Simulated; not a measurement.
Crystal: YbS.

```
CELL_PARAMETERS angstrom
0.00000 2.83850 2.83850
2.83850 0.00000 2.83850
2.83850 2.83850 0.00000
ATOMIC_POSITIONS crystal
Yb 0.50000 0.50000 0.50000
S 0.00000 0.00000 0.00000
```

Base run:

- Program: an electronic-structure code
- Functional: PBE
- Potentials or basis: built-in PAW
- Cutoff: 420 eV (not typed: the program's choice for these potentials)
- k mesh: 7 × 7 × 7
- Occupations: fermi-dirac, width 0.05 eV
- Spin: collinear spin, ferromagnetic start
- Starting moments: [0.2, 0.0] μB
- Fixed moment: 0.2 μB

Its results: pressure -3.0 GPa; site moments Yb +0.15; S +0.00 μB.

Question: The run is repeated on the same cell with these changes: fixed moment from 0.2 μB to 1 μB; moments at the start from [0.2, 0.0] to [1.0, 0.0]. What comes out?

Answer: Pressure -4.5 GPa; site moments Yb +0.62; S +0.05 μB.

Caveats: the total moment is fixed, so each spin has its own Fermi level; the thresholds are loose for stress.

Of two timed runs behind this (PBE single point; inputs of 2 atoms), the shorter took 1.6 s of wall time and the longer 1.7 s, on 2 threads of Intel Xeon Platinum 8488C (Sapphire Rapids). The hosts were shared, so the times are rough. The program was a development build.
